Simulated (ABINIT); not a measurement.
# TiMo (Cmmm) in ABINIT: optical spectrum with PBEsol

Aim: the optical spectrum of TiMo with PBEsol.

Program: ABINIT 10.8.3 (patched build). These are calculated values, not measurements. Logs are shortened: lines on timing, memory, paths and dates and some standing lists are left out, and cuts for length are marked. The log counts tension as positive stress, the text compression.

## Step 1: The structure

It takes space group Cmmm (No. 65, orthorhombic). Conventional cell: a = 3.187 Å, b = 4.721 Å, c = 4.251 Å, α = 90.00°, β = 90.00°, γ = 90.00°. Mo (site symmetry mmm) has 4 Ti at 2.66 Å and 4 Mo at 2.85 Å as nearest neighbours. Around Ti (site symmetry mmm) lie 4 Mo at 2.66 Å and 4 Ti at 2.85 Å.

The cell comes from a database or a generator and needn't be the stable form of this composition.

## Step 2: Optical spectrum, PBEsol

run.abi

```
# Datasets
ndtset 3

# Pseudopotentials
pp_dirpath "./"
pseudos "Mo.upf, Ti.upf"

# Structure
acell 3*1.0
rprim
     3.0114146399    -4.4605527150     0.0000000000
     3.0114146399     4.4605527150     0.0000000000
     0.0000000000     0.0000000000     8.0326994735
ntypat 2
znucl 42 22
natom 2
typat 1 2
chkprim 0
chksymtnons 0
tolsym 1.0e-6
xred
            0.0            0.0            0.0
            1/2            1/2            1/2

# Plane-wave basis
ecut 38.0

# k points
ngkpt 16 16 10
nshiftk 1
shiftk 0.0 0.0 0.0
istwfk *1

# Exchange and correlation
ixc -116133

# Bands and occupations
occopt 3
tsmear 0.136 eV

# SCF cycle
nstep 80

# Output
iomode 3
prteig 0
prtebands 0

# Dataset 1: ground state
nband1 17
tolvrs1 1.0e-12
prtden1 1
prtwf1 0
kptopt1 1

# Dataset 2: empty bands at fixed density
iscf2 -3
getden2 1
nband2 25
nbdbuf2 4
tolwfr2 1.0e-12
nstep2 120
prtden2 0
kptopt2 1

# Dataset 3: wave functions and velocity matrix elements in the full zone
optdriver3 8
wfk_task3 "wfk_optics_fullbz"
getwfk3 2
nband3 21
kptopt3 1
prtevk3 1
inclvkb3 2
```

optic.abi

```
&FILES
 ddkfile_1 = 'runo_DS3_1_EVK.nc',
 ddkfile_2 = 'runo_DS3_2_EVK.nc',
 ddkfile_3 = 'runo_DS3_3_EVK.nc',
 wfkfile = 'runo_DS3_WFK.nc'
/
&PARAMETERS
 broadening = 0.007350,
 domega = 0.002,
 maxomega = 0.8,
 scissor = 0.000000,
 tolerance = 0.002
/
&COMPUTATIONS
 num_lin_comp = 3,
 lin_comp = 11,22,33,
 num_nonlin_comp = 0
/
```

Potentials or basis: PseudoDojo NC SR PBEsol v0.4.1 standard.

Run with:

```bash
$ mpirun --bind-to none -np 4 abinit run.abi > log 2>&1
$ optic optic.abi > optic.log 2>&1
```

run.abo:

```text
.Version 10.8.3 of ABINIT
 DATASET    1 : space group Cm m m (# 65); Bravais oC (1-face-center ortho.)
================================================================================
 Values of the parameters that define the memory need for DATASET  1.
     intxc =       0    ionmov =       0      iscf =       7    lmnmax =       6
     lnmax =       6     mgfft =      48  mpssoang =       3    mqgrid =    3001
     natom =       2  nloc_mem =       1    nspden =       1   nspinor =       1
    nsppol =       1      nsym =       8    n1xccc =    2501    ntypat =       2
    occopt =       3   xclevel =       2
       mpw =        2450          nfft =       43200          nkpt =         438
================================================================================
================================================================================
[... 13 lines left out ...]
 DATASET    3 : space group Cm m m (# 65); Bravais oC (1-face-center ortho.)
================================================================================
 Values of the parameters that define the memory need for DATASET  3.
     intxc =       0    ionmov =       0      iscf =       7    lmnmax =       6
     lnmax =       6     mgfft =      48  mpssoang =       3    mqgrid =    3001
     natom =       2  nloc_mem =       1    nspden =       1   nspinor =       1
    nsppol =       1      nsym =       8    n1xccc =    2501    ntypat =       2
    occopt =       3   xclevel =       2
       mpw =        2450          nfft =       43200          nkpt =         438
================================================================================
================================================================================

--------------------------------------------------------------------------------
------------- Echo of variables that govern the present computation ------------
--------------------------------------------------------------------------------
 -outvars: echo values of preprocessed input variables --------
            acell      1.0000000000E+00  1.0000000000E+00  1.0000000000E+00 Bohr
              amu      9.59400000E+01  4.78800000E+01
          chkprim           0
      chksymtnons           0
             ecut      3.80000000E+01 Hartree
           getden1          0
           getden2          1
           getden3          0
           getwfk1          0
           getwfk2          0
           getwfk3          2
             iscf1          7
             iscf2         -3
             iscf3          7
                       outvar_i_n : Printing only first  50 k-points.
              ixc     -116133
           jdtset        1    2    3
                       outvar_i_n : Printing only first  50 k-points.
         kptrlatt       16    0    0      0   16    0      0    0   10
          kptrlen      8.03269947E+01
            natom           2
            nband1         17
            nband2         25
[... 326 lines left out ...]
 Eigenvalues (hartree) for nkpt= 438  k points:
 kpt#   1, nband= 25, wtk=  0.00039, kpt=  0.0000  0.0000  0.0000 (reduced coord)
  -1.72500   -1.57155   -0.78085   -0.76285   -0.75696   -0.69523   -0.69520   -0.69313
   0.25735    0.35011    0.42593    0.47288    0.48938    0.52990    0.57537    0.57738
   0.58936    0.59780    0.60108    0.69078    0.92472    0.94573    1.07217    1.10329
   1.11970
      occupation numbers for kpt#   1
   2.00000    2.00000    2.00000    2.00000    2.00000    2.00000    2.00000    2.00000
   2.00000    2.00000    1.99999    1.93005    1.00820    0.00061    0.00000    0.00000
   0.00000    0.00000    0.00000    0.00000    0.00000    0.00000    0.00000    0.00000
   0.00000
 prteigrs : prtvol=0 or 1, do not print more k-points.

--- !EnergyTerms
iteration_state     : {dtset: 2, }
comment             : Components of total free energy in Hartree
kinetic             :  4.57612477063756E+01
hartree             :  2.08073932422684E+01
xc                  : -1.89054816548199E+01
Ewald energy        : -1.02701816165252E+02
psp_core            :  3.70110104832931E+00
local_psp           : -8.72526778878145E+01
non_local_psp       :  9.00987759570141E+00
internal            : -1.29580356115212E+02
'-kT*entropy'       : -5.07915932908170E-03
total_energy        : -1.29585435274541E+02
...

--- !EnergyTermsDC
iteration_state     : {dtset: 2, }
comment             : '"Double-counting" decomposition of free energy'
band_energy         : -1.12476530238674E+01
Ewald energy        : -1.02701816165252E+02
psp_core            :  3.70110104832931E+00
xc_dc               : -1.93319874403946E+01
internal            : -1.29580355581185E+02
'-kT*entropy'       : -5.07915932908170E-03
total_energy_dc     : -1.29585434740514E+02
...

================================================================================
== DATASET  3 ==================================================================

--- !DatasetInfo
iteration_state: {dtset: 3, }
dimensions: {natom: 2, nkpt: 438, mband: 21, nsppol: 1, nspinor: 1, nspden: 1, mpw: 2450, }
cutoff_energies: {ecut:  38.0, pawecutdg:  -1.0, }
electrons: {nelect:   2.60000000E+01, charge:   0.00000000E+00, occopt:   3.00000000E+00, tsmear:   4.99790782E-03, }
meta: {optdriver: 8, wfk_task: 7, }
...

 mkfilename : getwfk/=0, take file _WFK from output of DATASET   2.

--------------------------------------------------------------------------------

 Computation of velocity matrix elements (DDK)

 Parameters extracted from the Abinit header:
    ecut:     38.0
    nkpt:    2560
    mband:   25
    nsppol:  1
    nspinor: 1
    useylm:  0
    inclvkb: 2
    bmin: 1, bmax: 25
    Computing diagonal and off-diagonal matrix elements
    Between band index bmin: 1, bmax: 25

== END DATASET(S) ==============================================================
================================================================================

 -outvars: echo values of variables after computation  --------
            acell      1.0000000000E+00  1.0000000000E+00  1.0000000000E+00 Bohr
           etotal1    -1.2958543474E+02
           etotal2    -1.2958543474E+02
           etotal3     0.0000000000E+00
            fcart1    -0.0000000000E+00 -0.0000000000E+00 -0.0000000000E+00
                      -0.0000000000E+00 -0.0000000000E+00 -0.0000000000E+00
            fcart3     0.0000000000E+00  0.0000000000E+00  0.0000000000E+00
                       0.0000000000E+00  0.0000000000E+00  0.0000000000E+00
            rprim      3.0114146399E+00 -4.4605527150E+00  0.0000000000E+00
                       3.0114146399E+00  4.4605527150E+00  0.0000000000E+00
                       0.0000000000E+00  0.0000000000E+00  8.0326994735E+00
           strten1     2.2236263362E-04  2.6296410698E-04  1.5181288937E-04
                       0.0000000000E+00  0.0000000000E+00  0.0000000000E+00
           strten3     0.0000000000E+00  0.0000000000E+00  0.0000000000E+00
                       0.0000000000E+00  0.0000000000E+00  0.0000000000E+00
           xangst      0.0000000000E+00  0.0000000000E+00  0.0000000000E+00
                       1.5935719989E+00  0.0000000000E+00  2.1253607503E+00
             xred      0.0000000000E+00  0.0000000000E+00  0.0000000000E+00
                       5.0000000000E-01  5.0000000000E-01  5.0000000000E-01
 Calculation completed.
```

Run time: 6 min. Hardware: 4 MPI ranks of Arm Neoverse V2, shared host; peak memory 3.8 GiB.

What came out:

* Free energy: -3526.1993 eV
* Pressure: -6.2 GPa
* Band gap on the k mesh: none (metal or under the smearing width)

Dielectric function (mean over the directions given):
```tsv
energy (eV)	real part	imaginary part
0.33	65.23	48.64
1.31	11.34	32.26
2.29	4.96	22.30
3.37	1.06	19.35
4.35	-4.85	17.10
5.44	-7.44	7.16
6.42	-4.20	3.99
7.51	-3.57	3.04
8.49	-1.99	1.64
9.58	-0.49	1.19
10.56	0.33	1.78
11.65	0.15	2.20
12.63	0.02	2.05
13.71	0.08	1.93
14.69	-0.12	2.05
15.78	-0.38	1.94
16.76	-0.90	1.40
17.85	-0.75	0.92
18.83	-0.56	0.51
19.92	-0.25	0.30
```

Caveat: the intraband (Drude) term is left out; spectra need much finer meshes, so this one isn't converged; independent-particle spectra lack excitons.
